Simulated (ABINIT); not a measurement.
Runs of ABINIT 10.8.3 (patched build) on LuH2. It takes space group Fm-3m (No. 225, cubic). Conventional cell: a = 5.033 Å, b = 5.033 Å, c = 5.033 Å, α = 90.00°, β = 90.00°, γ = 90.00°. Around Lu (site symmetry m-3m) lie 8 H at 2.18 Å. H (site symmetry -43m) has 4 Lu at 2.18 Å as nearest neighbours. 

```csv
task,level,potentials or basis,k mesh,cutoff (eV),fine-grid cutoff,mesh quality,gap on the mesh (eV),pressure (GPa)
band structure,RPBE,JTH PAW PBE v2.0,9 × 9 × 9,680,1278.94 eV,not flagged,none,1.9
band structure,PBEsol,PseudoDojo NC SR PBEsol v0.4 stringent,9 × 9 × 9,1361,-,not flagged,none,(b)
band structure,revPBE,JTH PAW PBE v2.0,9 × 9 × 9,680,1278.94 eV,not flagged,none,(a)
band structure,rPW86PBE,JTH PAW PBE v2.0,9 × 9 × 9,680,1278.94 eV,not flagged,none,2.5
band structure,HCTH407,JTH PAW PBE v2.0,9 × 9 × 9,680,1278.94 eV,not flagged,none,(c)
single point,r2SCAN,JTH PAW PBE v2.0,4 × 4 × 4,816,1414.99 eV,coarse,none,-1.6
band structure,PW91,JTH PAW PBE v2.0,9 × 9 × 9,680,1278.94 eV,not flagged,none,-0.9
single point,r2SCAN,JTH PAW PBE v2.0,7 × 7 × 7,816,1414.99 eV,not flagged,none,-1.8
single point,PBEsol,JTH PAW PBE v2.0,12 × 12 × 12,680,1278.94 eV,not flagged,none,-3.9
band structure,LDA-PZ,JTH PAW LDA v2.0,9 × 9 × 9,816,1414.99 eV,not flagged,none,-6.4
```

Alike in all rows: no spin polarisation; cell as given; smearing fermi-dirac 0.05 eV.

Problem. Estimate the missing entries.

Solution. (a) 1.2; (b) -4.2; (c) 1.3.

Caveats: some runs use coarse meshes; the PAW data sets were made with another functional, which shifts forces and pressure a little (some runs); spin-orbit coupling is left out, which moves the levels of the heavy elements (some runs).

A k mesh can miss the band edges, and the runs leave out spin-orbit coupling on Lu.

A gap of «none» marks a metal or a gap under the smearing width.

Runs at the PBE level aren't shown here.

Time and hardware: 10 timed runs behind this (inputs of 3 atoms) took 95 s to 5.3 min of wall time each (median 3.1 min), on one thread of Arm Neoverse V1. Of these: r2SCAN single point (2 runs), 95 s to 3.7 min each; rPW86PBE band structure, 3 min; RPBE band structure, 3.1 min; PBEsol single point, 3.2 min; HCTH407 band structure, 3.7 min; LDA-PZ band structure, 5.3 min. Launch command: `abinit run.abi > log 2>&1`. Each time covers all that its run computed. The hosts were shared, so the times are rough.
